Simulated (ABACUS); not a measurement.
# Ag (P6_3/mmc) in ABACUS: a series of runs

Runs on Ag. Level: PBEsol. Tasks: equation of state.

All numbers are computed with ABACUS 3.10.1; they aren't measurements. Logs are shortened: lines on timing, memory, paths and dates and some standing lists are left out, and cuts for length are marked.

### 1 Starting point

Symmetry: P6_3/mmc, No. 194, hexagonal system. Conventional cell: a = 2.930 Å, b = 2.930 Å, c = 4.790 Å, α = 90.00°, β = 90.00°, γ = 120.00°. Around Ag (site symmetry -6m2) lie 12 Ag at 2.93 Å.

This isn't the form of Ag at room conditions, which is fcc.

### 2 Equation of state, PBEsol, 16.74 Å³/atom (volume scaled by 0.94)

The input, INPUT:

```
INPUT_PARAMETERS
suffix              Ag
calculation         scf
basis_type          lcao
pseudo_dir          ./
orbital_dir         ./
latname             hexagonal
symmetry            1
dft_functional      pbesol
ecutwfc             100
pseudo_rcut         7
nspin               1
nbands              23
ks_solver           genelpa
smearing_method     fd
smearing_sigma      0.00367493
scf_thr             1e-07
scf_nmax            100
mixing_type         broyden
mixing_beta         0.7
cal_force           1
cal_stress          1
out_mul             1
```

The input, STRU:

```
ATOMIC_SPECIES
Ag 107.8682 Ag_ONCV_PBE-1.2.upf

NUMERICAL_ORBITAL
Ag_confined-atom_7au_3s2p2d1f.orb

LATTICE_CONSTANT
5.4238679205

LATTICE_PARAMETERS
1.6348122867

ATOMIC_POSITIONS
Direct

Ag
0.0
2
0.6666666667 0.3333333333 0.7500000000 1 1 1
0.3333333333 0.6666666667 0.2500000000 1 1 1
```

The input, KPT:

```
K_POINTS
0
Gamma
7 7 4 0 0 0
```

Potentials or basis: SG15 ONCV 1.2 PBE, DZP LCAO (the cutoffs set its grid).

Started as:

```console
> OMP_NUM_THREADS=1 mpirun -np 4 abacus > log
```

running log:

```text
ABACUS v3.10.1

               Atomic-orbital Based Ab-initio Computation at UStc

 ------------------------------------------------------------------------------------

 READING GENERAL INFORMATION
                           global_out_dir = OUT.Ag/
                           global_in_card = INPUT
                               pseudo_dir = ./
                              orbital_dir = ./
                                    DSIZE = 4
                                    GSIZE = 1

 READING UNITCELL INFORMATION
                                    ntype = 1
                  lattice constant (Bohr) = 5.42387
              lattice constant (Angstrom) = 2.87019

 READING ATOM TYPE 1
                               atom label = Ag
                      L=0, number of zeta = 3
                      L=1, number of zeta = 2
                      L=2, number of zeta = 2
                      L=3, number of zeta = 1
             number of atom for this type = 2

                        TOTAL ATOM NUMBER = 2
DIRECT COORDINATES
    atom                   x                   y                   z     mag                  vx                  vy                  vz
taud_Ag1            0.6666666667        0.3333333333        0.7500000000  0.0000        0.0000000000        0.0000000000        0.0000000000
taud_Ag2            0.3333333333        0.6666666667        0.2500000000  0.0000        0.0000000000        0.0000000000        0.0000000000

                          Volume (Bohr^3) = 225.905
                             Volume (A^3) = 33.4756

 Lattice vectors: (Cartesian coordinate: in unit of a_0)
                   +1                  +0                  +0
                 -0.5           +0.866025                  +0
                   +0                  +0            +1.63481
 Reciprocal vectors: (Cartesian coordinate: in unit of 2 pi/a_0)
                   +1            +0.57735                  -0
                   -0             +1.1547                  -0
                   +0                  -0           +0.611691
 The esolver type has been set to : ksdft_lcao

                PAO radial cut off (Bohr) = 7

 Read in pseudopotential file is Ag_ONCV_PBE-1.2.upf
                     pseudopotential type = NC
          exchange-correlation functional = PBE
                 nonlocal core correction = 0
                        valence electrons = 19
                                     lmax = 2
                           number of zeta = 0
[... 5 lines left out ...]
                           L of projector = 2
                           L of projector = 2
 XC functional updated to : pbesol
          exchange-correlation functional = PBESOL
     initial pseudo atomic orbital number = 0

 SETUP THE ELECTRONS NUMBER
            electron number of element Ag = 19
      total electron number of element Ag = 38
            AUTOSET number of electrons:  = 38
                           occupied bands = 19
                                   NLOCAL = 52
                                   NBANDS = 23
                                   NBANDS = 23
                                   NLOCAL = 52

%%%%%%%%%%%%%%%%%%%%%%%%%%%%%%%%%%%%%%%%%%%%%%%%%%%%%%%%%%%%%%%%%%%%%%%%%%%%%%%%%%%%%%%%%%%%%%%%%%%%%%%%%%
 Warning: the number of valence electrons in pseudopotential > 11 for Ag: [Kr] 4d10 5s1
 Pseudopotentials with additional electrons can yield (more) accurate outcomes, but may be less efficient.
 If you're confident that your chosen pseudopotential is appropriate, you can safely ignore this warning.
%%%%%%%%%%%%%%%%%%%%%%%%%%%%%%%%%%%%%%%%%%%%%%%%%%%%%%%%%%%%%%%%%%%%%%%%%%%%%%%%%%%%%%%%%%%%%%%%%%%%%%%%%%

 SETUP THE PLANE WAVE BASIS
 energy cutoff for charge/potential (unit:Ry) = 400
            fft grid for charge/potential = [ 36, 36, 60 ]
                        fft grid division = [ 4, 4, 3 ]
        big fft grid for charge/potential = [ 9, 9, 20 ]
                                     nbxx = 405
                                     nrxx = 19440

 SETUP PLANE WAVES FOR CHARGE/POTENTIAL
                    number of plane waves = 30453
                         number of sticks = 817

 PARALLEL PW FOR CHARGE/POTENTIAL
     PROC   COLUMNS(POT)             PW
        1            203           7613
        2            205           7613
        3            204           7614
        4            205           7613
 --------------- sum -------------------
        4            817          30453
                            number of |g| = 1401
                                  max |g| = 297.987
                                  min |g| = 1.33333

[... 52 lines left out ...]

 SETUP K-POINTS
                                    nspin = 1
                   Input type of k points = Monkhorst-Pack(Gamma)
                                   nkstot = 196
                       right hand lattice = 1
(for reciprocal lattice: )
                             BRAVAIS TYPE = 4
                     BRAVAIS LATTICE NAME = 04. Hexagonal cell
                                    ibrav = 4
                       right hand lattice = 1
(for k-lattice: )
                             BRAVAIS TYPE = 4
                     BRAVAIS LATTICE NAME = 04. Hexagonal cell
                                    ibrav = 4
                       right hand lattice = 1
                        ROTATION MATRICES = 24
                               nkstot_ibz = 24
K-POINTS REDUCTION ACCORDING TO SYMMETRY
     IBZ    DIRECT_X    DIRECT_Y    DIRECT_Z  WEIGHT  ibz2bz
       1  0.00000000  0.00000000  0.00000000  0.0051       0
       2 -0.14285714  0.14285714  0.00000000  0.0306       1
       3 -0.28571429  0.28571429  0.00000000  0.0306       2
       4 -0.42857143  0.42857143  0.00000000  0.0306       3
       5 -0.14285714  0.28571429  0.00000000  0.0306       8
       6 -0.28571429  0.42857143  0.00000000  0.0612       9
[... 16 lines left out ...]
      23  0.42857143  0.42857143  0.50000000  0.0306     108
      24  0.42857143  0.28571429  0.50000000  0.0306     114

                               nkstot now = 24
[... K-POINTS DIRECT COORDINATES: 24 rows ...]

           k-point number in this process = 24
       minimum distributed K point number = 24
[... stars of the k points ...]

[... K-POINTS CARTESIAN COORDINATES: 24 rows ...]

[... K-POINTS DIRECT COORDINATES: 24 rows ...]

 SETUP PLANE WAVES FOR WAVE FUNCTIONS
     energy cutoff for wavefunc (unit:Ry) = 100
              fft grid for wave functions = [ 36, 36, 60 ]
                    number of plane waves = 5215
                         number of sticks = 253

 PARALLEL PW FOR WAVE FUNCTIONS
     PROC   COLUMNS(POT)             PW
        1             63           1303
        2             63           1303
        3             63           1303
        4             64           1306
 --------------- sum -------------------
        4            253           5215

 SET NONLOCAL PSEUDOPOTENTIAL PROJECTORS
 max number of nonlocal projetors among all species is 6

 -------------------------------------------
 SELF-CONSISTENT
 -------------------------------------------

 SETUP SEARCHING RADIUS FOR PROGRAM TO SEARCH ADJACENT ATOMS
                  longest orb rcut (Bohr) = 7
   longest nonlocal projector rcut (Bohr) = 2.72
                     search radius (Bohr) = 19.4
              searching radius is (Bohr)) = 19.4
         searching radius unit is (Bohr)) = 5.42
                         PeriodicBoundary = 1
                        Radius(unit:lat0) = 3.58
                                   glayer = [ 6, 6, 4 ]
                             glayer_minus = [ 5, 5, 3 ]

Find the coordinate range of the input atom(unit:lat0).
                                  min_tau = [ -7.5, -4.04, -4.5 ]
                                  max_tau = [ 8, 4.91, 6.13 ]
                                BoxNumber = [ 11, 11, 7 ]

 SETUP EXTENDED REAL SPACE GRID FOR GRID INTEGRATION
                          real space grid = [ 36, 36, 60 ]
                 big cell numbers in grid = [ 9, 9, 20 ]
             meshcell numbers in big cell = [ 4, 4, 3 ]
                        extended fft grid = [ 14, 14, 16 ]
                dimension of extened grid = [ 38, 38, 53 ]
                            UnitCellTotal = 75
              Atom number in sub-FFT-grid = 2
    Local orbitals number in sub-FFT-grid = 52
                                ParaV.nnr = 76726
                                 init_chg = atomic

 LCAO ALGORITHM --------------- ION=   1  ELEC=   1--------------------------------

 Density error is 0.0151227340572
----------------------------------------------------------
     Energy           Rydberg                 eV
----------------------------------------------------------
 E_KohnSham     -574.7670503478      -7820.1069073827
 E_Harris       -573.6213417238      -7804.5187418483
 E_Fermi        1.3355501326         18.1710917678
----------------------------------------------------------
[... 58 lines left out ...]
 Density error is 2.36954318225e-08
----------------------------------------------------------
     Energy           Rydberg                 eV
----------------------------------------------------------
 E_KohnSham     -574.7681331683      -7820.1216399114
 E_KS(sigma->0) -574.7678917612      -7820.1183553990
 E_Harris       -574.7681315148      -7820.1216174153
 E_band         -32.1124068277       -436.9117093503
 E_one_elec     -217.6272908127      -2960.9711953560
 E_Hartree      127.9532803126       1740.8936900427
 E_xc           -53.7125218238       -730.7963507529
 E_Ewald        -431.3811180301      -5869.2412148204
 E_entropy(-TS) -0.0004828142        -0.0065690248
 E_descf        0.0000000000         0.0000000000
 E_exx          0.0000000000         0.0000000000
 E_Fermi        1.3412793250         18.2490414292
----------------------------------------------------------

 charge density convergence is achieved
 final etot is -7820.1216399 eV
 EFERMI = 18.249041429 eV

 STATE ENERGY(eV) AND OCCUPATIONS    NSPIN == 1
 1/24 kpoint (Cartesian) = 0.0000 0.0000 0.0000 (954 pws)
       1       -73.9575      0.0102041
       2       -73.9388      0.0102041
       3       -37.3528      0.0102041
       4       -37.1900      0.0102041
       5       -37.1900      0.0102041
       6       -37.1776      0.0102041
[... 140 lines left out ...]
      22        24.4086    3.86111e-55
      23        27.3028    2.80646e-80

[... levels at 18 further k points ...]

 correction force for each atom along direction 1 is -1.31800e-14
 correction force for each atom along direction 2 is -4.28531e-15
 correction force for each atom along direction 3 is -1.73073e-14
------------------------------------------------------------------------------------------
 TOTAL-FORCE (eV/Angstrom)
------------------------------------------------------------------------------------------
                       Ag1         0.0000000000         0.0000000000         0.0000000000
                       Ag2         0.0000000000         0.0000000000         0.0000000000
------------------------------------------------------------------------------------------

----------------------------------------------------------------
 TOTAL-STRESS (KBAR)
----------------------------------------------------------------
        -6.4484439439        -0.0000000000         0.0000000000
        -0.0000000000        -6.4484439439        -0.0000000000
         0.0000000000        -0.0000000000        -8.4416291775
----------------------------------------------------------------
 TOTAL-PRESSURE: -7.112839 KBAR

 --------------------------------------------
 !FINAL_ETOT_IS -7820.1216399113545776 eV
 --------------------------------------------
```

It took 3.1 s on 4 MPI ranks of Intel Xeon 6975P-C (Granite Rapids), shared host; peak memory 0.4 GiB.

Results:

| Item | Value |
| --- | --- |
| Free energy | -7820.1216 eV |
| Pressure | -0.7 GPa |
| Band gap on the k mesh | none (metal or under the smearing width) |

Caveat: the k mesh is coarse (spacing up to 0.36 Å⁻¹), so the values aren't converged; the atomic orbitals were generated for these runs and aren't a published set; the potentials were made for another functional, which shifts forces and pressure; the basis of atomic orbitals isn't converged, which shifts pressures, moduli and gaps.

### 3 Equation of state, PBEsol, 17.45 Å³/atom (volume scaled by 0.98)

INPUT is that of step 2.

STRU: that of step 2 with these lines changed.

```diff
@@ -7,6 +7,6 @@
 LATTICE_CONSTANT
-5.4238679205
+5.4997360393
 
 LATTICE_PARAMETERS
-1.6348122867
+1.6348122866
```

KPT is that of step 2.

Potentials or basis: SG15 ONCV 1.2 PBE, DZP LCAO (the cutoffs set its grid).

Started as:

```console
> OMP_NUM_THREADS=1 mpirun -np 4 abacus > log
```

Run time: 2.9 s. Hardware: 4 MPI ranks of Intel Xeon 6975P-C (Granite Rapids), shared host; peak memory 0.4 GiB.

The run converged. Its results:

```
Free energy            : -7820.0957 eV
Pressure               : -4.9 GPa
Band gap on the k mesh : none (metal or under the smearing width)
```

Caveat: the atomic orbitals were generated for these runs and aren't a published set; the potentials were made for another functional, which shifts forces and pressure; the basis of atomic orbitals isn't converged, which shifts pressures, moduli and gaps.

### 4 Equation of state, PBEsol, 18.16 Å³/atom (volume scaled by 1.02)

INPUT is that of step 3.

STRU: that of step 3 with these lines changed.

```diff
@@ -7,6 +7,6 @@
 LATTICE_CONSTANT
-5.4997360393
+5.5735668094
 
 LATTICE_PARAMETERS
-1.6348122866
+1.6348122867
```

KPT is that of step 3.

Started as:

```console
> OMP_NUM_THREADS=1 mpirun -np 4 abacus > log
```

It took 2.8 s on 4 MPI ranks of Intel Xeon 6975P-C (Granite Rapids), shared host; peak memory 0.4 GiB.

Results (log left out):

```
Free energy            : -7820.0372 eV
Pressure               : -8.1 GPa
Band gap on the k mesh : none (metal or under the smearing width)
```

Caveat: the atomic orbitals were generated for these runs and aren't a published set; the potentials were made for another functional, which shifts forces and pressure; the basis of atomic orbitals isn't converged, which shifts pressures, moduli and gaps.

### 5 Equation of state, PBEsol, 18.87 Å³/atom (volume scaled by 1.06)

INPUT is that of step 4.

STRU: that of step 4 with these lines changed.

```diff
@@ -7,3 +7,3 @@
 LATTICE_CONSTANT
-5.5735668094
+5.6454917335
```

KPT is that of step 4.

Started as:

```console
> OMP_NUM_THREADS=1 mpirun -np 4 abacus > log
```

Run time: 2.7 s. Hardware: 4 MPI ranks of Intel Xeon 6975P-C (Granite Rapids), shared host; peak memory 0.4 GiB.

The run converged. Its results:

```yaml
Free_energy: -7819.9545 eV
Pressure: -10.4 GPa
Band_gap_on_the_k_mesh: none (metal or under the smearing width)
```

Caveat: the atomic orbitals were generated for these runs and aren't a published set; the potentials were made for another functional, which shifts forces and pressure; the basis of atomic orbitals isn't converged, which shifts pressures, moduli and gaps.

### 6 Equation of state, PBEsol

Potentials or basis: SG15 ONCV 1.2 PBE, DZP LCAO (the cutoffs set its grid).

No new run: the results of the series are fitted here.

What came out:

```yaml
Equilibrium_volume: "16.64 Å³/atom (rough: see the caveat)"
Bulk_modulus_at_fixed_shape_and_positions: 119 GPa (rough)
```

Energy against volume, from the lowest point:
```csv
volume (Å³/atom),energy (meV/atom)
16.738,0.00
17.450,12.97
18.162,42.24
18.875,83.57
```

Caveat: the atomic orbitals were generated for these runs and aren't a published set; the minimum lies near or beyond the end of the volumes run; the cell was scaled at fixed shape and fractional positions, which overstates the stiffness of a crystal with free parameters, most of all of layers and chains; the potentials were made for another functional, which shifts forces and pressure; the basis of atomic orbitals isn't converged, which shifts pressures, moduli and gaps.
